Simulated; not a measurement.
TeH₆O₆: 2H nuclear quadrupole resonance

Cell: a computed structure from the Materials Project (it need not be an observed phase).

```yaml
crystal:
  lattice:
    - [5.56750, 0.00000, 0.00000]
    - [-2.54748, 4.96770, 0.00000]
    - [-2.70142, -1.63058, 4.74543]
  atoms:
    - { symbol: Te, position: [0.01167, 0.00411, 0.00029] }
    - { symbol: H, position: [0.97100, 0.37424, 0.78024] }
    - { symbol: H, position: [0.59650, 0.18307, 0.22102] }
    - { symbol: H, position: [0.95146, 0.76549, 0.57709] }
    - { symbol: H, position: [0.01039, 0.60963, 0.20516] }
    - { symbol: H, position: [0.42574, 0.79828, 0.81478] }
    - { symbol: H, position: [0.17344, 0.34062, 0.42609] }
    - { symbol: O, position: [0.00286, 0.22139, 0.74224] }
    - { symbol: O, position: [0.47777, 0.25218, 0.25448] }
    - { symbol: O, position: [0.04982, 0.76484, 0.77438] }
    - { symbol: O, position: [0.00713, 0.77953, 0.25366] }
    - { symbol: O, position: [0.54268, 0.75220, 0.75284] }
    - { symbol: O, position: [0.98809, 0.25869, 0.22566] }
```

Sites (sets of like atoms) are named by element and the number of their first atom in this list.

Level of theory: DFT, r2SCAN, plane waves and PAW, scalar-relativistic, 500 eV cutoff, Γ-centred 6×5×5 k-points, Fermi–Dirac smearing 0.02 eV.

2H: I = 1, Q = 2.858 mb (year-2017 value). Static lattice, zero field.

(1) At which frequencies do the 2H NQR lines lie?

Results:

(1) For I = 1 the lines are ν± = (3/4)|C_Q|(1 ± η/3) and ν₀ = |C_Q|η/2.

| site | atoms | V_zz (10²¹ V/m²) | C_Q (MHz) | η | line frequencies (MHz) |
| --- | --- | --- | --- | --- | --- |
| H2 | 2 | 3.63 | 0.251 | 0.12 | 0.0152, 0.181, 0.196 |
| H3 | 3 | 3.60 | 0.249 | 0.12 | 0.0154, 0.179, 0.194 |
| H4 | 4 | 3.35 | 0.231 | 0.13 | 0.0146, 0.166, 0.181 |
| H5 | 5 | 3.42 | 0.237 | 0.14 | 0.0162, 0.169, 0.186 |
| H6 | 6 | 3.41 | 0.236 | 0.13 | 0.0158, 0.169, 0.185 |
| H7 | 7 | 3.30 | 0.228 | 0.13 | 0.0150, 0.163, 0.178 |

At H2, H3, H4, H5, H6 and H7 V_zz points along its bond to O (within 2°) in each case.

At this cell the principal stresses reach 6 GPa in size with r2SCAN, which can matter for small gradients. The largest force is 0.8 eV/Å, so the atoms aren't at the calculated equilibrium and relaxing them would move these values.

Hardware: 1 thread of Arm Neoverse V1 (aarch64; 8 cores open to the job, memory cap 2.5 GiB, no GPU), a shared host with a load of 0.7 a core. Wall time 2 min, CPU time 2 min, peak memory 0.88 GiB.
